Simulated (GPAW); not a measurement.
Zn:

```
Zn
1.0
     2.67000    0.00000    0.00000
    -1.33500    2.31229    0.00000
     0.00000    0.00000    4.96600
Zn
2
Direct
  0.66667 0.33333 0.75000
  0.33333 0.66667 0.25000
```

* Program: GPAW 26.7.0
* Task: relaxation of cell and atoms
* Functional: PBEsol
* Dispersion: D3
* Potentials or basis: PAW data sets generated in the run's folder for this functional
* Cutoff: 600 eV
* Basis: pw
* k mesh: 10 × 10 × 5
* Occupations: fermi-dirac, width 0.05 eV
* Spin: no spin polarisation

At the start: pressure -9.0 GPa; volume 15.33 Å³/atom.

Question: How do energy, volume and symmetry change on relaxing?

Answer: Over 8 steps the energy falls by 55.0 meV/atom and the volume is 13.57 Å³/atom (-11.5 %); space group P6_3/mmc (No. 194, to 0.05 Å).

Step by step:
```csv
step,energy change (eV),largest force (eV/Å),pressure (GPa),volume (Å³)
1,0.0000,0.0000,-9.04,30.66
2,-0.0304,0.0000,-7.99,30.10
3,-0.1025,0.0000,2.41,26.70
4,-0.1081,0.0000,-0.55,27.41
5,-0.1086,0.0000,-0.23,27.32
6,-0.1096,0.0000,0.34,27.12
7,-0.1100,0.0000,0.32,27.09
8,-0.1100,0.0000,0.08,27.13
```

Final structure:
```
Zn
1.0
     2.56930    0.00000    0.00000
    -1.28465    2.22508    0.00000
     0.00000    0.00000    4.74585
Zn
2
Direct
  0.66667 0.33333 0.75000
  0.33333 0.66667 0.25000
```

Caveat: the real-space grid changes only in steps as the cell moves; pairwise dispersion overbinds metals, which lowers pressure and volume.

Cost: the PBEsol+D3 cell relaxation behind this (2 atoms in its input) took 1.9 min on one thread of Arm Neoverse V2. The host was shared with other jobs, which can slow a run.
